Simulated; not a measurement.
# LiH across functionals

```
CELL_PARAMETERS angstrom
0.00000 2.03250 2.03250
2.03250 0.00000 2.03250
2.03250 2.03250 0.00000
ATOMIC_POSITIONS crystal
Li 0.00000 0.00000 0.00000
H 0.50000 0.50000 0.50000
```

Atom numbers follow the list: Li1, H2.

The cell is COD entry 1010896, as deposited and not checked against the literature; nothing was relaxed. It differs from other determinations.

One fixed cell is solved with several functionals by all-electron LAPW, scalar-relativistically. A positive pressure means that the functional wants a larger cell.

The runs use a Γ-centred 11×11×11 k mesh, Fermi–Dirac smearing of 0.03 eV, basis error target 1 meV/atom, no spin polarisation.

| setting | P (GPa) | gap over the k mesh and a high-symmetry path (eV) | lowest level at Γ above −25 eV, from the valence-band top or, without a gap, the Fermi level (eV) |
| --- | --- | --- | --- |
| PBE | -1.47 | ? | -5.28 |
| LDA | -3.90 | 2.65 | -5.40 |
| PBEsol | -2.14 | 2.78 | -5.38 |
| r²SCAN | -1.49 | ? | -5.36 |

(1) Give the missing entry: row "PBE", column "gap over the k mesh and a high-symmetry path (eV)".

(2) What belongs in the row "r²SCAN", column "gap over the k mesh and a high-symmetry path (eV)"?

Answers

(1) 3.01.

(2) 3.66.

Timing: 4 timed runs behind this (inputs of 2 atoms) took 0.75 to 3.8 s of wall time each, on one thread of AMD EPYC 9R45 (Zen 5), where recorded. Some hosts were shared, so the times are rough. The program was a development build.
